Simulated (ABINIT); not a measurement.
Crystal: K2S.

```
K S
1.0
     0.00000    3.70694    3.70694
     3.70694    0.00000    3.70694
     3.70694    3.70694    0.00000
K S
2 1
Direct
  0.25000 0.25000 0.25000
  0.75000 0.75000 0.75000
  0.00000 0.00000 0.00000
```

The cell is a database's computed one.

Base run:

```yaml
Program: ABINIT 10.8.3 (patched build)
Functional: PBE
Potentials_or_basis: SPMS NC PBE v1.0
Cutoff: 490 eV
k_mesh: 4 × 4 × 4
Occupations: fixed
Spin: no spin polarisation
```

Its results: band gap on the k mesh 2.37 eV, indirect (least direct gap 2.57 eV); pressure 0.3 GPa.

Task: After a change of settings the same cell gave: band gap on the k mesh 3.26 eV, indirect (least direct gap 3.44 eV); pressure 0.0 GPa. Which change was it?
A. functional from PBE to PBEsol
B. functional from PBE to HSE06
C. functional from PBE to PBE0

Result: B.

HSE06 gives the wider gap, since exact exchange removes part of the self-interaction.

Caveats: Libxc's HSE differs a little from that of other programs (some runs); the potentials were made for another functional, which shifts forces and pressure (some runs).

Wall time of the runs with 3 atoms in the input: PBE single point, 2.3 s; PBEsol single point, 2.4 s; PBE0 single point, 9.2 min; HSE06 single point, 9.4 min. They ran on 8 MPI ranks of Arm Neoverse V2. Each time covers all that its run computed. The hosts were shared with other jobs, which can slow a run.
